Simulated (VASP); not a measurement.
AgBr: single point with PBE+D3(BJ)

Crystal: AgBr.

```
CELL_PARAMETERS angstrom
3.60407 0.00000 0.00000
0.00000 3.60407 0.00000
0.00000 0.00000 3.60407
ATOMIC_POSITIONS crystal
Ag 0.00000 0.00000 0.00000
Br 0.50000 0.50000 0.50000
```

Measurements of this composition are mostly on another form, of space group No. 225.

```json
{
 "Program": "VASP 6.6.1",
 "Task": "single point",
 "Functional": "PBE",
 "Dispersion": "D3(BJ)",
 "Potentials or basis": "VASP PAW PBE potentials, release 64 (Ag, Br)",
 "Cutoff": "520 eV",
 "k mesh": "14 × 14 × 14",
 "Occupations": "gaussian, width 0.15 eV",
 "Spin": "no spin polarisation",
 "Dipole correction": "no",
 "Further INCAR settings": "ALGO = Normal; EDIFF = 1e-07; NBANDS = 16"
}
```

- Pressure: -2.8 GPa
- Band gap on the k mesh: none (metal or under the smearing width)
- Dispersion energy per atom: -0.368 eV

Levels at points of the mesh, in eV from the Fermi level:
| k point | band 6 | band 7 | band 8 | band 9 | band 10 | band 11 | band 12 | band 13 |
| --- | --- | --- | --- | --- | --- | --- | --- | --- |
| (0.00, 0.00, 0.00) | -2.51 | -1.49 | -1.49 | -1.49 | -0.11 | 8.04 | 8.04 | 12.09 |
| (0.50, 0.00, 0.00) | -2.48 | -2.15 | -0.20 | -0.20 | 4.00 | 4.86 | 8.27 | 8.61 |
| (0.50, 0.50, 0.00) | -2.73 | -2.73 | -2.27 | -0.74 | 1.59 | 8.19 | 8.19 | 9.27 |
| (0.50, 0.50, 0.50) | -2.26 | -0.75 | -0.75 | -0.75 | 3.75 | 3.75 | 3.75 | 4.86 |

It took 81 s on 1 thread of AMD EPYC 7R13 Processor (Zen 3) (shared host), peak memory 0.21 GiB.

Caveat: pairwise dispersion overbinds metals, which lowers pressure and volume.
